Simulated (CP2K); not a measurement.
Runs of CP2K 2026.2 on Ag. The structure is cubic, space group Fm-3m (No. 225). The conventional cell has a = 4.085 Å, b = 4.085 Å, c = 4.085 Å, α = 90.00°, β = 90.00°, γ = 90.00°. Ag (site symmetry m-3m) has 12 Ag at 2.89 Å as nearest neighbours. 

```tsv
task	level	potentials or basis	cell	smearing	EPS_DEFAULT	k points reduced by the point group	NGRIDS	basis sets	potentials	gap on the mesh (eV)	pressure (GPa)
single point	PBE	POTENTIAL_UZH Ag GTH-PBE-q11; TZVP-MOLOPT-PBE-GTH basis	as given	fermi-dirac 0.05 eV	1.0E-10	yes	5	Ag TZVP-MOLOPT-PBE-GTH-q11	Ag GTH-PBE-q11 of POTENTIAL_UZH	none	4.2
band structure	WC	POTENTIAL_UZH Ag GTH-PBE-q11; TZVP-MOLOPT-PBE-GTH basis	as given	fermi-dirac 0.05 eV	1.0E-9	yes	4	Ag TZVP-MOLOPT-PBE-GTH-q11	Ag GTH-PBE-q11 of POTENTIAL_UZH	none	(b)
band structure	PBE	POTENTIAL_UZH Ag GTH-PBE-q11; TZVP-MOLOPT-PBE-GTH basis	as given	fermi-dirac 0.05 eV	1.0E-9	yes	4	Ag TZVP-MOLOPT-PBE-GTH-q11	Ag GTH-PBE-q11 of POTENTIAL_UZH	none	4.2
band structure	PBE	POTENTIAL_UZH Ag GTH-PBE-q11; TZVP-MOLOPT-PBE-GTH basis	as given	fermi-dirac 0.0259 eV	1.0E-9	yes	4	Ag TZVP-MOLOPT-PBE-GTH-q11	Ag GTH-PBE-q11 of POTENTIAL_UZH	none	(c)
band structure	PBE	GTH_POTENTIALS Ag GTH-BLYP-q11; DZVP-MOLOPT-SR-GTH basis	as given	fermi-dirac 0.05 eV	1.0E-9	yes	5	Ag DZVP-MOLOPT-SR-GTH-q11	Ag GTH-BLYP-q11 of GTH_POTENTIALS	none	(a)
single point	PBE	POTENTIAL_UZH Ag GTH-PBE-q11; TZVP-MOLOPT-PBE-GTH basis	as given	gaussian 0.028 eV	1.0E-10	yes	5	Ag TZVP-MOLOPT-PBE-GTH-q11	Ag GTH-PBE-q11 of POTENTIAL_UZH	none	4.0
relaxation of cell and atoms	revPBE+D4	POTENTIAL_UZH Ag GTH-PBE-q11; TZVP-MOLOPT-PBE-GTH basis	relaxed	fermi-dirac 0.05 eV	1.0E-10	-	5	Ag TZVP-MOLOPT-PBE-GTH-q11	Ag GTH-PBE-q11 of POTENTIAL_UZH	none	0.0
single point	PBEsol	POTENTIAL_UZH Ag GTH-PBE-q11; TZVP-MOLOPT-PBE-GTH basis	as given	fermi-dirac 0.05 eV	1.0E-10	yes	5	Ag TZVP-MOLOPT-PBE-GTH-q11	Ag GTH-PBE-q11 of POTENTIAL_UZH	none	-2.3
band structure	optB88-vdW	POTENTIAL_UZH Ag GTH-PBE-q11; TZVP-MOLOPT-PBE-GTH basis	as given	fermi-dirac 0.05 eV	1.0E-9	yes	4	Ag TZVP-MOLOPT-PBE-GTH-q11	Ag GTH-PBE-q11 of POTENTIAL_UZH	none	5.5
band structure	PBE	GTH_POTENTIALS Ag GTH-PBE-q11; DZVP-MOLOPT-SR-GTH basis	as given	fermi-dirac 0.05 eV	1.0E-9	yes	5	Ag DZVP-MOLOPT-SR-GTH-q11	Ag GTH-PBE-q11 of GTH_POTENTIALS	none	5.7
band structure	LDA	GTH_POTENTIALS Ag GTH-PADE-q11; TZVP-MOLOPT-PBE-GTH basis	as given	fermi-dirac 0.0259 eV	1.0E-10	yes	4	Ag TZVP-MOLOPT-PBE-GTH-q11	Ag GTH-PADE-q11 of GTH_POTENTIALS	none	-7.7
band structure	r2SCAN	POTENTIAL_UZH Ag GTH-SCAN-q11; TZVP-MOLOPT-SCAN-GTH basis	as given	fermi-dirac 0.01 eV	1.0E-9	yes	4	Ag TZVP-MOLOPT-SCAN-GTH-q11	Ag GTH-SCAN-q11 of POTENTIAL_UZH	none	1.6
```

Alike in all rows: no spin polarisation; k mesh 11 × 11 × 11.

Question: Estimate the missing entries.

Answer: (a) 3.5; (b) -1.3; (c) 4.1.

Caveats: the basis of atomic orbitals isn't converged, which shifts pressures, moduli and gaps; the potentials were made for another functional, which shifts forces and pressure (some runs); the run breaks the cell's symmetry a little (some runs); pairwise dispersion overbinds metals, which lowers pressure and volume (some runs).

A k mesh can miss the band edges, and the runs leave out spin-orbit coupling on Ag.

A gap of «none» marks a metal or a gap under the smearing width.

Not every run made on this cell is shown here.

Run times: 12 timed runs behind this needed 83 s to 9.2 min of wall time each (median 1.7 min), on 1 to 2 threads of various Arm Neoverse and Intel Xeon processors. Among them: WC band structure, 83 s on one thread; optB88-vdW band structure, 86 s on one thread; PBEsol single point, 1.8 min on one thread; LDA band structure, 2 min on one thread; r2SCAN band structure, 3.1 min on 2 threads; revPBE+D4 cell relaxation, 9.2 min on one thread. Launch command of the longest: `OMP_NUM_THREADS=1 cp2k.psmp -i ag_vcrelax.inp -o ag_vcrelax.out`. The times give a sense of scale, and aren't a controlled comparison. The hosts were shared with other jobs.
